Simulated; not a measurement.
Crystal: TiNi.

```
Ni Ti
1.0
     2.98807    0.00000    0.00000
     0.00000    2.98807    0.00000
     0.00000    0.00000    2.98807
Ni Ti
1 1
Direct
  0.00000 0.00000 0.00000
  0.50000 0.50000 0.50000
```

The cell comes from a database or a generator and needn't be the stable form of this composition.

| Item | Value |
| --- | --- |
| Program | unnamed code |
| Task | single point |
| Functional | PBEsol |
| Potentials or basis | built-in PAW |
| Cutoff | 420 eV (not typed: the program's choice for these potentials) |
| k mesh | 9 × 9 × 9 |
| Occupations | fermi-dirac, width 0.05 eV |
| Spin | collinear spin, ferromagnetic start |
| Starting moments | [1.0, 1.0] μB |

On this cell: pressure -3.1 GPa; largest force zero by symmetry; net moment 0.00 μB per cell; band gap on the k mesh none (metal or under the smearing width).

The same run follows on a disturbed copy (atoms moved at random, drawn with an rms of 0.05 Å):

```
Ni Ti
1.0
     2.98807    0.00000    0.00000
     0.00000    2.98807    0.00000
     0.00000    0.00000    2.98807
Ni Ti
1 1
Direct
  0.98114 0.00126 0.98664
  0.50187 0.49515 0.50955
```

**Question.** What does the disturbed cell give?

**Answer.** The energy (extrapolated to zero smearing) moves by +9.1 meV/atom; pressure -2.6 GPa; largest force 0.380 eV/Å; net moment 0.00 μB per cell; band gap on the k mesh none (metal or under the smearing width).

Forces on the atoms (eV/Å):
```
Ni   0.251 -0.074  0.276
Ti  -0.251  0.074 -0.276
```

Stress tensor (GPa, compression positive):
```
-2.65 -0.03  0.11
-0.03 -2.51 -0.03
 0.11 -0.03 -2.69
```

Caveats: the PAW data sets come from PBE, with cores solved anew for the run's functional, which leaves a small shift of forces and pressure; the starting moments weren't kept.

Of two timed runs behind this (PBEsol single point; inputs of 2 atoms), the shorter needed 6.1 s of wall time and the longer 58 s, on one thread of Intel Xeon at 2.3 GHz. Launch command: `dft run input.yaml --threads 1 --pin off --max-ram 3584MiB --backend cpu --events-out ev --progress --plain --runs-dir out`. The hosts were shared with other jobs. The program was a development build.
